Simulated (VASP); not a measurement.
Set up this calculation in VASP 6.6.1, as the native input.

- Task: electric field gradients
- Functional: PBE
- Potentials or basis: VASP PAW PBE potentials, release 64 (H, C, N, O)
- Cutoff: 520 eV
- k mesh: 5 × 5 × 5
- Occupations: fermi-dirac, width 0.02 eV
- Spin: no spin polarisation
- Dipole correction: no
- Further INCAR settings: LREAL = Auto; ALGO = Fast; EDIFF = 1e-08; NBANDS = 38

The structure of H4CN2O (Urea) lies in POSCAR:

```
H4CN2O
1.0
    5.5650000000      0.0000000000      0.0000000000
    0.0000000000      5.5650000000      0.0000000000
    0.0000000000      0.0000000000      4.6840000000
H C N O
8 2 4 2
Direct
    0.2575000000      0.7575000000      0.2827000000
    0.7575000000      0.7425000000      0.7173000000
    0.7425000000      0.2425000000      0.2827000000
    0.2425000000      0.2575000000      0.7173000000
    0.1441000000      0.6441000000      0.9620000000
    0.6441000000      0.8559000000      0.0380000000
    0.8559000000      0.3559000000      0.9620000000
    0.3559000000      0.1441000000      0.0380000000
    0.0000000000      0.5000000000      0.3260000000
    0.5000000000      0.0000000000      0.6740000000
    0.1459000000      0.6459000000      0.1766000000
    0.6459000000      0.8541000000      0.8234000000
    0.8541000000      0.3541000000      0.1766000000
    0.3541000000      0.1459000000      0.8234000000
    0.0000000000      0.5000000000      0.5953000000
    0.5000000000      0.0000000000      0.4047000000
```

One way to write it, as run:

INCAR

```
PREC     = Accurate       # precision mode
ENCUT    = 520            # plane-wave cutoff, eV
EDIFF    = 1E-8           # SCF threshold, eV
ISMEAR   = -1             # smearing method
SIGMA    = 0.02           # smearing width, eV
LREAL    = Auto         
LASPH    = True           # aspherical terms in the spheres
NELM     = 100            # most SCF steps
ALGO     = Fast           # electronic algorithm
ISIF     = 2              # what is computed and relaxed
LWAVE    = False          # write WAVECAR
LCHARG   = False          # write CHGCAR
GGA      = PE             # functional
LEFG     = True         
NBANDS   = 38             # bands
```

KPOINTS

```
regular mesh
0
Gamma
  5 5 5
```

Potentials or basis: VASP PAW PBE potentials, release 64 (H, C, N, O).

The run is started by

```bash
$ cat potpaw_PBE.64/H/POTCAR potpaw_PBE.64/C/POTCAR potpaw_PBE.64/N/POTCAR potpaw_PBE.64/O/POTCAR > POTCAR
$ mpirun -np 1 vasp_std > vasp.out
```

Results of the run:

```
Pressure               : 3.9 GPa
Largest force          : 0.945 eV/Å
Band gap on the k mesh : 5.17 eV, direct
```

Caveat: an odd mesh through Γ misses points on the zone boundary, where band edges often lie.

Wall time 2.2 min on 1 thread of Intel(R) Xeon(R) Platinum 8488C (Sapphire Rapids) (shared host), peak memory 0.25 GiB.
